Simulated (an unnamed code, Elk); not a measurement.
**Response properties of LiF (Fm-3m)**

The conventional cell has a = 4.028 Å, b = 4.028 Å, c = 4.028 Å, α = 90.00°, β = 90.00°, γ = 90.00°. Around Li (atom 1) lie 6 F at 2.01 Å. F (atom 2) is surrounded by 6 Li at 2.01 Å.

The unnamed code runs use the cell relaxed by PAW under their functional, Elk runs the cell as listed.

How far does TB-mBJ open the gap? (TB-mBJ, all-electron APW+lo in Elk 11.2.3 with local patches, scalar-relativistic; a = 4.028 Å; k mesh 20×20×20, Fermi-Dirac smearing of 0.027 eV, RKmax 7.5; semilocal: PBEsol on 20×20×20)

Kohn-Sham gaps on a k mesh: semilocal gap = 8.90 eV, TB-mBJ gap = 12.68 eV, c = 1.55.

How stiff is it? (r²SCAN, all-electron LAPW in the unnamed code, scalar-relativistic; a = 3.990 Å; k mesh 10×10×10, strains of ±0.008, fixed occupations, basis error target 1 meV/atom)

Elastic moduli (Hill averages, relaxed ions; θ_D from sound speeds over directions): B = 77.5 GPa, G = 57.8 GPa, C11 = 139 GPa, C44 = 67.5 GPa, ν = 0.201, θ_D = 758 K.

How does it vibrate? (r²SCAN, PAW on the unnamed code's default frozen-core files (fitted under PBE), scalar-relativistic; a = 3.990 Å; k mesh 8×8×8, fixed occupations, cutoff 500 eV; q mesh 2×2×2)

Harmonic phonons by finite displacements (no LO-TO term; negative means unstable): highest mode = 613 cm⁻¹, lowest at L = 221 cm⁻¹, lowest at X = 253 cm⁻¹, highest at Γ = 319 cm⁻¹.

How does it screen a field? (r²SCAN, PAW on the unnamed code's default frozen-core files (fitted under PBE), scalar-relativistic; a = 3.990 Å; k mesh 8×8×8, fixed occupations, cutoff 500 eV)

Dielectric response and Born charges by linear response (direction means): ε∞ = 1.99, largest |Z*| = 1.04 e, ε₀ = 8.5.

What are its gap and electron mass? (r²SCAN, all-electron LAPW in the unnamed code, scalar-relativistic; a = 3.990 Å; k mesh 10×10×10, fixed occupations, basis error target 1 meV/atom)

Kohn-Sham band edges (generalised Kohn-Sham for r²SCAN; the gap between refined extrema, the direct gap on the fine mesh): gap = 10.33 eV, least direct gap = 10.33 eV, electron conductivity mass = 0.879 mₑ, ε∞ without local fields (PAW) = 1.98.

How much do local fields and the kernel change ε∞?

From 1.98 (independent particles) to 1.99 (linear response), +0 %. The two sums use different k meshes, so a part of a few per cent can be the mesh's.

Limits of these numbers: TB-mBJ has no energy functional, levels alone carry meaning (TB-mBJ); frozen-core PAW files fitted under PBE, their cores solved anew for the functional of the run (phonons, field response); zone-boundary modes aren't tested (field response); semilocal gaps are low, and light masses and ε∞ follow the gap (band edges); semilocal gaps are low, so ε∞ comes out large.

Run times (wall time, on one thread of various AMD EPYC and Arm Neoverse processors): r2SCAN band structure in the unnamed code (2 runs, 2 atoms), 21 to 25 s each; r2SCAN phonon run in the unnamed code (2 runs), 19 to 57 s each; r2SCAN elastic-constant run in the unnamed code (2 atoms), 72 s. Each time covers all that its run computed. The hosts were shared, and the unnamed code was a development build.
